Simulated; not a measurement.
Suppose Nb2N takes space group P-62m (No. 189), with Nb on 3f and 1a; N on 2c.

Method: DFT PBE, scalar-relativistic, plane waves, PAW. Cutoff 420 eV, Γ-centred mesh, Gaussian smearing, no spin polarisation.

Formation energies are uncorrected and refer to the elements' standard structures at the same level (N₂ as a molecule).

Problem. Predict the relaxed structure.

Solution.

Space group P-62m (No. 189). a = 6.511 Å, b = 6.511 Å, c = 2.929 Å, α = 90.00°, β = 90.00°, γ = 120.00°
```json
{"atom": "Nb", "site": "3f", "symmetry": "m2m", "x": "0.5915", "y": "0.0000", "z": "0.0000"}
{"atom": "Nb", "site": "1a", "symmetry": "-62m", "x": "0.0000", "y": "0.0000", "z": "0.0000"}
{"atom": "N", "site": "2c", "symmetry": "-6..", "x": "0.3333", "y": "0.6667", "z": "0.0000"}
```

Nb on a site of symmetry m2m has 2 N at 1.97 Å, 1 Nb at 2.66 Å, 2 Nb at 2.93 Å and 4 Nb at 3.42 Å; Nb on a site of symmetry -62m is surrounded by 3 Nb at 2.66 Å and 2 Nb at 2.93 Å; N has 3 Nb at 1.97 Å. Another local minimum with the same sites may exist.

Problem. And its energy and gap?

Solution. The formation energy is +0.28 eV/atom and the gap on the 6×6×12 mesh of the 6-atom cell is 0 eV (a metal). The separate elements lie lower, so it is unstable against them.

The last run used Gaussian smearing of 0.10 eV. Symmetry constrained the relaxation, so the result can be a saddle point. Another cell of Nb2N relaxed alike, in P-31m (a Materials Project cell), lies 1.21 eV/atom lower, so this cell isn't the stable form at this level.

Wall time of the runs, where recorded: PBE single point (2 runs, 6 atoms), 7.9 to 31 s each; PBE cell relaxation (4 runs, 6 to 9 atoms), 23 s to 4.7 min each. They ran on one thread of Arm Neoverse V2. Launch command: `dft run input.yaml --threads 1 --pin off --max-ram 2560MiB --backend cpu --events-out ev --progress --plain --runs-dir out`. This isn't a like-for-like benchmark. The hosts were shared with other jobs. The program was a development build.
